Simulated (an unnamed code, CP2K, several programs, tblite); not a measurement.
Energy against volume for a 9-atom cell of K2PdF6 started from a crystallographic database, at fixed shape and fractional coordinates, computed by several methods (PBE and r2SCAN, where shown, with plane waves in the unnamed code); the cell shown is that of r2SCAN. With free coordinates or axes held, a curve is too stiff, and on another method's shape its minimum isn't the method's own volume. It is trigonal, P-3m1 (No. 164); a = 5.708 Å, c = 4.616 Å in the conventional setting, 14.47 Å³ an atom. K is surrounded by 12 F at 2.82–2.90 Å; Pd is surrounded by 6 F at 1.92 Å; F is surrounded by 1 Pd at 1.92 Å and 4 K at 2.82–2.90 Å. Spin-unpolarised throughout; all numbers are computed. Energies count from each curve's lowest point; fits are third-order Birch-Murnaghan.

```
CELL_PARAMETERS angstrom
5.70836 0.00000 0.00000
-2.85418 4.94358 0.00000
0.00000 0.00000 4.61622
ATOMIC_POSITIONS crystal
K 0.66667 0.33333 0.28361
K 0.33333 0.66667 0.71639
Pd 0.00000 0.00000 0.00000
F 0.16268 0.83732 0.22636
F 0.16268 0.32536 0.22636
F 0.67464 0.83732 0.22636
F 0.83732 0.16268 0.77364
F 0.32536 0.16268 0.77364
F 0.83732 0.67464 0.77364
```

r2SCAN, on the shape of its own relaxed cell:
```csv
V (Å³/atom),E (meV/atom)
13.606,15.51
14.040,3.66
14.474,0.00
14.909,3.21
15.343,12.15
```
V₀ = 14.48 Å³ an atom and B₀ = 84 GPa.

GFN2-xTB (tblite), on the shape of the cell shown, as a cluster of 72 atoms at the zone centre:
```
V (Å³/atom)  E (meV/atom)
     12.737        252.44
     13.606        155.47
     14.474         85.18
     15.343         34.89
     16.211          0.00
```
The lowest point is an end point, so the minimum isn't bracketed.

light PBE (260 eV, its own mesh), on the shape of the cell shown:

| V (Å³/atom) | E (meV/atom) |
| --- | --- |
| 13.316 | 85.20 |
| 13.895 | 42.12 |
| 14.474 | 25.57 |
| 15.053 | 23.79 |
| 15.632 | 43.01 |
| 16.211 | 0.00 |

The points scatter about a smooth fit, as a low cutoff and a light mesh can make them, so no fit is quoted.

Question: PBE, on the shape of its own relaxed cell, gives

| V (Å³/atom) | E (meV/atom) |
| --- | --- |
| 14.948 | 13.41 |
| 15.425 | 3.16 |
| 15.902 | 0.00 |
| 16.379 | 2.77 |
| 16.857 | 10.56 |

What equilibrium volume and bulk modulus follow?

Answer: V₀ = 15.90 Å³ an atom and B₀ = 66 GPa.

Question: PBE/DZVP (CP2K), on the shape of the cell shown, gives
```
V (Å³/atom)  E (meV/atom)
     12.737        143.38
     13.606         57.84
     14.474         13.15
     15.343          0.00
     16.211          9.12
```
What equilibrium volume and bulk modulus follow?

Answer: V₀ = 15.38 Å³ an atom and B₀ = 73 GPa.

Wall-clock times, where recorded: PBE single point in the unnamed code (11 runs, 9 atoms), 0.92 to 5.8 s each on 2 threads; r2SCAN single point in the unnamed code (5 runs, 9 atoms), 9.7 to 11 s each on 2 threads. They ran on Arm Neoverse V1. The hosts were shared with other jobs. The unnamed code was a development build.
